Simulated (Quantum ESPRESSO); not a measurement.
**FeI2 under changes of volume**

One of the cells (31.804 Å³/atom); the others are scaled copies at fixed shape and fractional positions:

```xyz
3
Lattice="4.0400 0.0000 0.0000 -2.0200 3.4987 0.0000 0.0000 0.0000 6.7500" Properties=species:S:1:pos:R:3 pbc="T T T"
I     2.0200    1.1662    5.0625
I     0.0000    2.3325    1.6875
Fe    0.0000    0.0000    0.0000
```

```yaml
Program: Quantum ESPRESSO 7.5
Functional: PBEsol
Potentials_or_basis: GBRV 1.5 PBEsol
Cutoff: 762 eV
Density_cutoff: 6095 eV
k_mesh: 8 × 8 × 4
Occupations: fermi-dirac, width 0.05 eV
Spin: collinear spin, ferromagnetic start
Starting_moments: "[0.0, 0.0, 3.0] μB"
```

```tsv
volume (Å³/atom)	energy over the lowest point (meV/atom)	pressure (GPa)	largest force (eV/Å)
29.895	0.00	-1.8	0.480
30.531	8.98	-2.6	0.579
31.167	20.62	-3.2	0.670
31.804	34.54	-3.7	0.754
32.440	50.56	-4.2	0.829
33.076	?	?	?
33.712	87.62	-5.0	0.962
```

Q: What does the run at 33.076 Å³/atom give?

A: Energy over the lowest point 68.30 meV/atom; pressure -4.6 GPa; largest force 0.899 eV/Å.

Worked out: A Birch-Murnaghan fit of order 3 (a polynomial in V^(-2/3)) to the other rows has no minimum within the range. It gives 68.30 meV/atom at 33.076 Å³/atom, against the run's 68.30, and -dE/dV = -4.7 GPa, against -4.6.

Energies are extrapolated to zero smearing.

Caveats: the cell's inner coordinates are idealised or old, which leaves forces on the atoms; this functional lacks dispersion, which binds the layers, so the pressure and a relaxed spacing across them are unreliable.

Run times: 7 timed runs behind this (PBEsol single point; inputs of 3 atoms) took 89 s to 1.9 min of wall time each (median 1.8 min), on 2 MPI ranks of Arm Neoverse V2. Launch command: `OMP_NUM_THREADS=1 mpirun -n 2 pw.x -nk 2 -in pw.in > pw.out`. The hosts were shared with other jobs, which can slow a run.
